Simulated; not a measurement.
The system is MgNi3C.

```xyz
5
Lattice="3.8089 0.0000 0.0000 0.0000 3.8089 0.0000 0.0000 0.0000 3.8089" Properties=species:S:1:pos:R:3 pbc="T T T"
Ni    1.9044    1.9044    0.0000
Ni    1.9044    0.0000    1.9044
Ni    0.0000    1.9044    1.9044
Mg    0.0000    0.0000    0.0000
C     1.9044    1.9044    1.9044
```

- Program: an electronic-structure code
- Task: relaxation of cell and atoms
- Functional: PBEsol
- Potentials or basis: built-in PAW
- Cutoff: 420 eV (not typed: the program's choice for these potentials)
- k mesh: 7 × 7 × 7
- Occupations: fermi-dirac, width 0.05 eV
- Spin: collinear spin, ferromagnetic start
- Starting moments: [1.0, 1.0, 1.0, 0.0, 0.0] μB
- Hubbard terms: Ni d U = 1 eV

At the start: volume 11.05 Å³/atom.

Question: Where does the relaxation end?

Answer: It ends after 6 steps and the volume is 10.72 Å³/atom (-3.0 %); space group Pm-3m (No. 221, to 0.05 Å); moment 0.00 μB per cell.

Step by step:
| step | energy change (eV) | largest force (eV/Å) | volume (Å³) |
| --- | --- | --- | --- |
| 1 | 0.0000 | 0.0000 | 55.26 |
| 2 | -0.0232 | 0.0000 | 54.39 |
| 3 | -0.0308 | 0.0000 | 53.56 |
| 4 | -0.0308 | 0.0000 | 53.60 |
| 5 | -0.0294 | 0.0000 | 53.60 |
| 6 | -0.0294 | 0.0000 | 53.60 |

Final structure:
```yaml
crystal:
  lattice:
    - [3.77047, 0.00000, 0.00000]
    - [0.00000, 3.77047, 0.00000]
    - [0.00000, 0.00000, 3.77047]
  atoms:
    - { symbol: Ni, position: [0.50000, 0.50000, 0.00000] }
    - { symbol: Ni, position: [0.50000, 0.00000, 0.50000] }
    - { symbol: Ni, position: [0.00000, 0.50000, 0.50000] }
    - { symbol: Mg, position: [0.00000, 0.00000, 0.00000] }
    - { symbol: C, position: [0.50000, 0.50000, 0.50000] }
```

Caveat: the magnetic or orbital state may not be the lowest; the plane-wave basis is chosen anew once the cell has moved, so the energies of steps on either side of that aren't comparable; the PAW data sets come from PBE, with cores solved anew for the run's functional, which leaves a small shift of forces and pressure; the U is typed as a test and isn't derived for this compound; the starting moments weren't kept.

Cost: the PBEsol+U cell relaxation behind this (5 atoms in its input) took 26 s of wall time on 2 threads of AMD EPYC 7R43 (Zen 3), with a peak memory of 0.51 GiB. The command was `dft run input.yaml --threads 2 --pin off --max-ram 5632MiB --backend cpu --events-out ev --progress --plain --runs-dir out`. The host was shared, and the program was a development build.
